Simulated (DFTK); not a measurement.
# Fe (Im-3m) in DFTK: a series of runs

One crystal, Fe, is run at these levels: LDA, PBEsol, LDA+U; tasks: equation of state, band structure, single point.

Everything below comes from runs of DFTK 0.8.2. Logs are shortened: lines on timing, memory, paths and dates and some standing lists are left out, and cuts for length are marked.

## (1) The structure

It takes space group Im-3m (No. 229, cubic). The conventional cell has a = 2.886 Å, b = 2.886 Å, c = 2.886 Å, α = 90.00°, β = 90.00°, γ = 90.00°. Around Fe (site symmetry m-3m) lie 8 Fe at 2.50 Å.

## (2) Equation of state, LDA, collinear spin, ferromagnetic start

File run.jl:

```julia
using DFTK
using PseudoPotentialData
using Unitful, UnitfulAtomic
using LinearAlgebra, Printf
include("save.jl")
disable_threading()

lines = readlines("Fe.cif")
tag(name) = parse(Float64, split(only(filter(startswith(name), lines)))[2])
a, b, c = tag.(["_cell_length_a", "_cell_length_b", "_cell_length_c"])
α, β, γ = deg2rad.(tag.(["_cell_angle_alpha", "_cell_angle_beta", "_cell_angle_gamma"]))
cx, cy  = cos(β), (cos(α) - cos(β) * cos(γ)) / sin(γ)
lattice = austrip(1u"Å") * [a b*cos(γ) c*cx; 0 b*sin(γ) c*cy; 0 0 c*sqrt(1 - cx^2 - cy^2)]
sites     = split.(lines[findlast(startswith("_atom_site_"), lines)+1:end])
symbols   = [Symbol(s[2]) for s in sites]
positions = [parse.(Float64, s[5:7]) for s in sites]
pseudopotentials = PseudoFamily("cp2k.nc.sr.lda.v0_1.largecore.gth")
elements = Dict(s => ElementPsp(s, pseudopotentials) for s in unique(symbols))
atoms    = [elements[s] for s in symbols]
magnetic_moments = [3.0]

build_model(lattice, positions; symmetries=true) =
    model_DFT(lattice, atoms, positions;
              functionals=LDA(),
              magnetic_moments,
              spin_polarization=:collinear,
              temperature=austrip(0.05u"eV"),
              smearing=Smearing.FermiDirac(),
              symmetries)
Ecut  = 87.0  # hartree
kgrid = [8, 8, 8]
tol   = 1e-6
to_GPa = ustrip(uconvert(u"GPa", 1u"hartree/bohr^3"))

results["points"] = []
for scale in [0.94, 0.96, 0.98, 1.0, 1.02, 1.04, 1.06]
    println("\n=== scale = ", scale)
    model = build_model(cbrt(scale) * lattice, positions)
    basis = PlaneWaveBasis(model; Ecut, kgrid)
    t0 = time()
    scfres = self_consistent_field(basis;
                                   tol,
                                   ρ=guess_density(basis, magnetic_moments),
                                   nbandsalg=AdaptiveBands(model; n_bands_converge=10))
    seconds = time() - t0
    @printf "SCF: %d iterations, %.1f s\n" scfres.n_iter seconds
    forces = compute_forces_cart(scfres)
    stress = compute_stresses_cart(scfres)
    @printf "V = %.5f Å^3  F = %.8f Ha  max force = %.5f eV/Å  p = %.4f GPa\n" ustrip(auconvert(u"Å^3", model.unit_cell_volume)) scfres.energies.total ustrip(auconvert(u"eV/Å", maximum(norm, forces))) (-tr(stress) / 3 * to_GPa)
    push!(results["points"], save_scf!(scfres; forces, stress, d=Dict{String,Any}("seconds" => seconds, "n_matvec" => get(scfres, :n_matvec, 0))))
end

# third-order Birch-Murnaghan fit in x = V^(-2/3)
V = [0.94, 0.96, 0.98, 1.0, 1.02, 1.04, 1.06] * abs(det(lattice))
E = [p["total"] for p in results["points"]]
x = V .^ (-2 / 3)
c = [x .^ 0 x x .^ 2 x .^ 3] \ E
Δ = c[3]^2 - 3c[2] * c[4]
if Δ > 0
    x0 = (-c[3] + sqrt(Δ)) / 3c[4]
    B0 = 4 / 9 * x0^(7 / 2) * (2c[3] + 6c[4] * x0)
    @printf "V0 = %.4f Å^3  B0 = %.2f GPa\n" ustrip(auconvert(u"Å^3", x0^(-3 / 2))) B0 * to_GPa
end
```

File Fe.cif:

```cif
data_Fe
_cell_length_a 2.49934932
_cell_length_b 2.49934932
_cell_length_c 2.49934932
_cell_angle_alpha 109.47122063
_cell_angle_beta 109.47122063
_cell_angle_gamma 109.47122063
_space_group_name_H-M_alt 'P1'
_space_group_name_Hall 'P 1'
_space_group_IT_number 1
loop_
_space_group_symop_operation_xyz
'x,y,z'
loop_
_atom_site_label
_atom_site_type_symbol
_atom_site_symmetry_multiplicity
_atom_site_Wyckoff_symbol
_atom_site_fract_x
_atom_site_fract_y
_atom_site_fract_z
_atom_site_occupancy
Fe1 Fe 1 a 0.0000000000 0.0000000000 0.0000000000 1
```

Potentials or basis: cp2k.nc.sr.lda.v0_1.largecore.gth (LDA, GTH, large core).

The run is started by

```console
$ julia --threads=1 run.jl  # save.jl only writes the numbers to a file and isn't shown; printed stress counts tension as positive; times include loading and compiling
```

Log:

```text
=== scale = 0.94
n     Energy            log10(ΔE)   log10(Δρ)   Magnet   |Magn|   Diag   Δtime
---   ---------------   ---------   ---------   ------   ------   ----   ------
  1   -18.37256505769                    0.19    2.000    2.000    5.3    9.86s
  2   -20.23349566731        0.27        0.00    2.632    3.356    3.3    6.40s
  3   -20.61121998056       -0.42       -0.10    2.964    3.938    3.8    7.92s
  4   -20.71127848257       -1.00       -0.31    3.250    3.939    3.4    6.56s
  5   -20.77910553981       -1.17       -1.04    3.190    3.526    4.3    7.34s
  6   -20.77980327798       -3.16       -1.18    3.181    3.524    1.8    4.59s
  7   -20.78173258527       -2.71       -1.49    3.099    3.429    1.7    5.28s
  8   -20.78234313366       -3.21       -1.88    3.075    3.383    1.6    4.39s
  9   -20.78237084018       -4.56       -2.62    3.065    3.375    1.3    4.30s
 10   -20.78237264969       -5.74       -2.72    3.059    3.370    2.4    5.63s
[... 96 further cycles ...]
  7   -20.78565592239       -2.67       -1.65    3.276    3.612    2.0    5.88s
  8   -20.78601733131       -3.44       -1.99    3.277    3.590    1.5    4.36s
  9   -20.78602603682       -5.06       -2.65    3.276    3.587    1.2    4.21s
 10   -20.78602647189       -6.36       -3.20    3.276    3.586    2.2    5.25s
 11   -20.78602669249       -6.66       -3.94    3.276    3.587    1.9    5.12s
 12   -20.78602669797       -8.26       -3.61    3.276    3.587    2.6    6.70s
 13   -20.78602670298       -8.30       -5.02    3.276    3.587    2.2    5.34s
 14   -20.78602670314       -9.82       -5.18    3.276    3.587    3.1    6.14s
 15   -20.78602670314      -11.34       -5.52    3.276    3.587    1.5    4.18s
 16   -20.78602670314      -11.73       -6.11    3.276    3.587    1.7    4.38s
SCF: 16 iterations, 96.7 s
V = 12.73987 Å^3  F = -20.78602670 Ha  max force = 0.00000 eV/Å  p = 1.5662 GPa
V0 = 12.9479 Å^3  B0 = 136.90 GPa
```

Wall time 13 min (1 thread of Intel Xeon 6975P-C (Granite Rapids), shared host); peak memory 1.9 GiB.

Results:

```yaml
Equilibrium_volume: "12.95 Å³/atom (rough: see the caveat)"
Bulk_modulus: 137 GPa (rough)
```

Energy against volume, from the lowest point:
```
volume (Å³/atom)  energy (meV/atom)
          11.298              99.40
          11.538              70.81
          11.778              47.66
          12.019              28.79
          12.259              15.14
          12.499               5.15
          12.740               0.00
```

Caveat: the k mesh is coarse (spacing up to 0.38 Å⁻¹), so the values aren't converged; the minimum lies near or beyond the end of the volumes run; the fit is doubtful: noisy points or a state that changes with volume; GTH potentials come without recommended cutoffs, and this one wasn't checked for convergence; this set keeps more shells in the core, which shifts pressures and gaps.

## (3) Band structure, PBEsol, collinear spin, ferromagnetic start

File run.jl:

```julia
using DFTK
using PseudoPotentialData
using Unitful, UnitfulAtomic
using LinearAlgebra, Printf
include("save.jl")
disable_threading()

lines     = readlines("Fe.xyz")
cell_ang  = reshape(parse.(Float64, split(match(r"Lattice=\"([^\"]+)\"", lines[2])[1])), 3, 3)
lattice   = austrip(1u"Å") * cell_ang
symbols   = [Symbol(split(l)[1]) for l in lines[3:end]]
positions = [round.(cell_ang \ parse.(Float64, split(l)[2:4]); digits=9) for l in lines[3:end]]
pseudopotentials = Dict(:Fe => "Fe.upf")
elements = Dict(s => ElementPsp(s, pseudopotentials; rcut=10.0) for s in unique(symbols))
atoms    = [elements[s] for s in symbols]
magnetic_moments = [3.0]

build_model(lattice, positions; symmetries=true) =
    model_DFT(lattice, atoms, positions;
              functionals=PBEsol(),
              magnetic_moments,
              spin_polarization=:collinear,
              temperature=austrip(0.05u"eV"),
              smearing=Smearing.FermiDirac(),
              symmetries)
Ecut  = 45.0  # hartree
kgrid = [13, 13, 13]
tol   = 1e-6
to_GPa = ustrip(uconvert(u"GPa", 1u"hartree/bohr^3"))

model = build_model(lattice, positions)
basis = PlaneWaveBasis(model; Ecut, kgrid)
display(basis)
scfres = self_consistent_field(basis;
                               tol,
                               ρ=guess_density(basis, magnetic_moments),
                               nbandsalg=AdaptiveBands(model; n_bands_converge=14))
display(scfres.energies)
@printf "Fermi level: %.6f eV\n" ustrip(auconvert(u"eV", something(scfres.εF, NaN)))
forces = compute_forces_cart(scfres)
println("Forces (eV/Å)")
for (s, f) in zip(symbols, forces)
    @printf "%-3s %12.6f %12.6f %12.6f\n" s ustrip.(auconvert.(u"eV/Å", f))...
end
stress = compute_stresses_cart(scfres)
println("Stress (GPa)")
display(round.(stress * to_GPa; digits=4))
@printf "Total moment: %.4f μB\n" sum(spin_density(scfres.ρ)) * scfres.basis.dvol
println("Levels at the first k-point (eV): ", round.(ustrip.(auconvert.(u"eV", scfres.eigenvalues[1][1:scfres.n_bands_converge])); digits=4))
save_scf!(scfres; forces, stress)

points = Dict("G" => [0.0, 0.0, 0.0], "H" => [0.5, -0.5, 0.5], "P" => [0.25, 0.25, 0.25], "N" => [0.0, 0.0, 0.5])
segments = [("G", "H", 10), ("H", "N", 7), ("N", "G", 7), ("G", "P", 8), ("P", "H", 8), ("P", "N", 5)]
kcoords = vcat([[points[a] + t * (points[b] - points[a]) for t in range(0, 1, n)] for (a, b, n) in segments]...)
bands = compute_bands(scfres, ExplicitKpoints(kcoords); n_bands=16, tol=1e-5)
for (k, ε) in zip(bands.basis.kpoints, bands.eigenvalues)
    @printf "%d %8.4f %8.4f %8.4f " k.spin k.coordinate...
    println(join([@sprintf("%9.4f", e) for e in ustrip.(auconvert.(u"eV", ε .- scfres.εF))]))
end
results["band_energies"] = rows(bands.eigenvalues); results["band_kpoints"] = rows(kcoords)
```

File Fe.xyz:

```xyz
1
Lattice="-1.4430000000 1.4430000000 1.4430000000 1.4430000000 -1.4430000000 1.4430000000 1.4430000000 1.4430000000 -1.4430000000" Properties=species:S:1:pos:R:3 pbc="T T T"
Fe     0.0000000000      0.0000000000      0.0000000000
```

Potentials or basis: SPMS 1.0 (PBE).

The run is started by

```console
$ julia --threads=1 run.jl  # save.jl only writes the numbers to a file and isn't shown; printed stress counts tension as positive; times include loading and compiling
```

Run time: 4.3 min. Hardware: 1 thread of Intel Xeon Platinum 8488C (Sapphire Rapids), shared host; peak memory 1.9 GiB.

It converged, with:

- Free energy: -3182.9354 eV
- Pressure: -17.7 GPa
- Band gap on the k mesh: none (metal or under the smearing width)
- Net moment: 2.30 μB per cell
- Absolute moment: 2.42 μB per cell
- Site moments: Fe +2.30 μB

Levels at the corners of the path, in eV from the Fermi level:
Spin up:
```tsv
point	band 7	band 8	band 9	band 10	band 11	band 12
Γ	-2.25	-2.25	-1.06	-1.06	24.15	24.15
H	0.03	0.03	0.03	9.43	9.43	9.43
N	-1.02	-0.89	0.28	0.45	6.85	17.70
Γ	-2.25	-2.25	-1.06	-1.06	24.15	24.15
P	-3.12	-0.86	-0.86	8.24	8.24	8.24
H	0.03	0.03	0.03	9.43	9.43	9.43
P	-3.12	-0.86	-0.86	8.24	8.24	8.24
N	-1.02	-0.89	0.28	0.45	6.85	17.70
```
Spin down:
| point | band 5 | band 6 | band 7 | band 8 | band 9 | band 10 |
| --- | --- | --- | --- | --- | --- | --- |
| Γ | -8.03 | -0.12 | -0.12 | -0.12 | 1.76 | 1.76 |
| H | -2.64 | -2.64 | 2.42 | 2.42 | 2.42 | 9.71 |
| N | -3.31 | -1.33 | 0.57 | 1.63 | 1.99 | 2.70 |
| Γ | -8.03 | -0.12 | -0.12 | -0.12 | 1.76 | 1.76 |
| P | -1.56 | -1.56 | -1.56 | 2.04 | 2.04 | 9.17 |
| H | -2.64 | -2.64 | 2.42 | 2.42 | 2.42 | 9.71 |
| P | -1.56 | -1.56 | -1.56 | 2.04 | 2.04 | 9.17 |
| N | -3.31 | -1.33 | 0.57 | 1.63 | 1.99 | 2.70 |

Caveat: so large a pressure means that the cell lies far from this level's equilibrium, or that cutoff or potentials fall short; the potentials were made for another functional, which shifts forces and pressure.

## (4) Single point, LDA+U, collinear spin, ferromagnetic start

File run.jl:

```julia
using DFTK
using PseudoPotentialData
using Unitful, UnitfulAtomic
using LinearAlgebra, Printf
include("save.jl")
disable_threading()

# lattice vectors are the columns
lattice = austrip(1u"Å") * [        -1.443          1.443          1.443;
                    1.443         -1.443          1.443;
                    1.443          1.443         -1.443]
symbols   = [:Fe]
positions = [[0.0, 0.0, 0.0]]
pseudopotentials = PseudoFamily("dojo.nc.sr.lda.v0_4_1.standard.upf")
elements = Dict(s => ElementPsp(s, pseudopotentials) for s in unique(symbols))
atoms    = [elements[s] for s in symbols]
magnetic_moments = [3.0]

build_model(lattice, positions; symmetries=false) =
    model_DFT(lattice, atoms, positions;
              functionals=LDA(),
              magnetic_moments,
              spin_polarization=:collinear,
              temperature=austrip(0.05u"eV"),
              smearing=Smearing.FermiDirac(),
              extra_terms=[Hubbard(OrbitalManifold(:Fe, "3D") => 7.0u"eV")],
              symmetries)
Ecut  = 45.0  # hartree
kgrid = [6, 6, 6]
tol   = 1e-6
to_GPa = ustrip(uconvert(u"GPa", 1u"hartree/bohr^3"))

model = build_model(lattice, positions)
basis = PlaneWaveBasis(model; Ecut, kgrid)
display(basis)
hubbard_n = DFTK.guess_hubbard_n(basis)
hubbard_n[1][1, 1, 1] = ComplexF64[1.000 0.000 0.000 0.000 0.000; 0.000 1.000 0.000 0.000 0.000; 0.000 0.000 1.000 0.000 0.000; 0.000 0.000 0.000 1.000 0.000; 0.000 0.000 0.000 0.000 1.000]
hubbard_n[1][2, 1, 1] = ComplexF64[1.000 0.000 0.000 0.000 0.000; 0.000 0.000 0.000 0.000 0.000; 0.000 0.000 0.000 0.000 0.000; 0.000 0.000 0.000 0.000 0.000; 0.000 0.000 0.000 0.000 0.000]
scfres = self_consistent_field(basis;
                               tol,
                               ρ=guess_density(basis, magnetic_moments),
                               nbandsalg=AdaptiveBands(model; n_bands_converge=14),
                               hubbard_n,
                               miniter=2)
display(scfres.energies)
@printf "Fermi level: %.6f eV\n" ustrip(auconvert(u"eV", something(scfres.εF, NaN)))
forces = compute_forces_cart(scfres)
println("Forces (eV/Å)")
for (s, f) in zip(symbols, forces)
    @printf "%-3s %12.6f %12.6f %12.6f\n" s ustrip.(auconvert.(u"eV/Å", f))...
end
stress = compute_stresses_cart(scfres)
println("Stress (GPa)")
display(round.(stress * to_GPa; digits=4))
@printf "Total moment: %.4f μB\n" sum(spin_density(scfres.ρ)) * scfres.basis.dvol
println("Levels at the first k-point (eV): ", round.(ustrip.(auconvert.(u"eV", scfres.eigenvalues[1][1:scfres.n_bands_converge])); digits=4))
save_scf!(scfres; forces, stress)
```

Potentials or basis: dojo.nc.sr.lda.v0_4_1.standard.upf (LDA).

The run is started by

```console
$ julia --threads=1 run.jl  # save.jl only writes the numbers to a file and isn't shown; printed stress counts tension as positive; times include loading and compiling
```

It took 7 min on 1 thread of Intel Xeon 6975P-C (Granite Rapids), shared host; peak memory 2.9 GiB.

The run converged, but a check on its numbers failed (symmetry, net force, bounds or a known fault of this set-up), so they aren't taken as properties of the crystal.

Caveat: the k mesh is coarse (spacing up to 0.51 Å⁻¹), so the values aren't converged; the result breaks the symmetry of the cell; the pressure on the cell as given is tens of GPa; the Hubbard orbitals reach further out than in other programs, which can move energies by up to some tens of meV an atom; the U is typed as a test and isn't derived for this compound.

## (5) The reference run

An earlier run on the cell as given: functional PBEsol; potentials or basis dojo.nc.sr.pbesol.v0_4_1.standard.upf (PBEsol); cutoff 1225 eV; k mesh 13 × 13 × 13; occupations fermi-dirac, width 0.05 eV; collinear spin, ferromagnetic start; starting moments [3.0] μB.

- Pressure: -15.6 GPa
- Band gap on the k mesh: none (metal or under the smearing width)
- Net moment: 2.38 μB per cell
- Absolute moment: 2.51 μB per cell
